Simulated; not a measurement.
Runs of the program on NbP. It takes space group I4_1md (No. 109, tetragonal). Conventional cell: a = 3.350 Å, b = 3.350 Å, c = 11.480 Å, α = 90.00°, β = 90.00°, γ = 90.00°. Nb (site symmetry 2mm) has 6 P at 2.55 Å as nearest neighbours. Around P (site symmetry 2mm) lie 6 Nb at 2.55 Å. The cell is a database's computed one.

| task | level | U | gap on the mesh (eV) | pressure (GPa) | largest force (eV/Å) |
| --- | --- | --- | --- | --- | --- |
| density of states | PBEsol+U | Nb d U = 2 eV | none | -5.6 | 0.01 |
| band structure | PBEsol | - | - | -6.4 | 0.02 |
| density of states | PBEsol+U | Nb d U = 6 eV | 0.04 | -2.9 | (b) |
| density of states | PBEsol | - | none | -6.4 | 0.02 |
| band structure | r2SCAN | - | - | (a) | - |

Alike in all rows: potentials or basis all-electron LAPW, scalar-relativistic; no spin polarisation; cell as given; k mesh 11 × 11 × 11; cutoff (eV) 207; smearing fermi-dirac 0.05 eV; basis error allowed 0.002 eV/atom.

Question: Estimate the missing entries.

Answer: (a) -1.7; (b) 0.08.

Caveats: U is the effective U less J, on atomic orbitals that reach past the spheres (some runs); the U is typed as a test and isn't derived for this compound (some runs); U without spin polarisation on a metal has little footing (some runs); an odd mesh through Γ misses points on the zone boundary, where band edges often lie (some runs).

A k mesh can miss the band edges, and the runs leave out spin-orbit coupling on Nb.

A gap of «none» marks a metal or a gap under the smearing width.

Runs at the PBE level aren't shown here.

Cost: 5 timed runs behind this (inputs of 4 atoms) needed 73 s to 2.9 min of wall time each (median 2.2 min), on 2 threads of Arm Neoverse V2 or Intel Xeon at 2.5 GHz (Skylake/Cascade Lake). Of these: PBEsol band structure, 73 s; r2SCAN band structure, 74 s. Launch command: `dft run input.yaml --threads 2 --pin off --max-ram 8192MiB --backend cpu --events-out ev --progress --plain --runs-dir out`. Each time covers all that its run computed. The hosts were shared with other jobs. The program was a development build.
